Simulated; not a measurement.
# ZrS: pressure against volume

ZrS, Fm-3m, a = 5.166 Å. The structure is a COD entry; whether it is the stable form wasn't checked. The program: PBEsol, PAW, 420 eV, Γ-centred 14×14×14 mesh on 2 atoms, Gaussian smearing 0.10 eV; no spin polarisation. Symmetry fixes shape and atoms, so the cell is only scaled; pressure is positive in compression.

| V (Å³/atom) | P (GPa) |
| --- | --- |
| 16.201 | 10.50 |
| 16.718 | 4.82 |
| 17.235 | -0.01 |
| 17.752 | -4.11 |
| 18.269 | ? |

**Question.** Take V0 = 17.235 Å³/atom, count pressures from its P0 = -0.01 GPa, fit the third-order Birch–Murnaghan form to the other rows, and predict the missing pressure.

**Answer.** With the Eulerian strain f = ½[(V0/V)^(2/3) − 1] and y = (P − P0)/[3f(1 + 2f)^(5/2)], the form is the line y = B0 + 1.5 B0 (B0′ − 4) f. Rows (f, y): 0.02105, 150.1; 0.01026, 149.2; -0.00976, 147.1. Means f = 0.007183, y = 148.80; Σ(Δf)² = 0.0004888, ΣΔfΔy = 0.04806; the slope is their ratio. y = 148.1 + 98.32 f GPa, so B0 = 148.1 GPa and B0′ = 4 + 2 × (98.32)/(3 × 148.1) = 4.44. At V = 18.269, f = -0.01905, y = 146.23 and P = -7.59 GPa. The run gave -7.59 GPa, the same to the digits shown. The form still works here, 33 % of the fitted range beyond its end.

Wall times with 2 atoms in the input, where recorded: PBEsol single point (4 runs), 4.7 to 8.6 s each on one thread of Intel Xeon Platinum 8259CL (Skylake/Cascade Lake); PBEsol cell relaxation, 8.6 s on one thread of Intel Xeon 6975P-C (Granite Rapids). The times give a sense of scale, and aren't a controlled comparison. The hosts were shared with other jobs. The program was a development build.
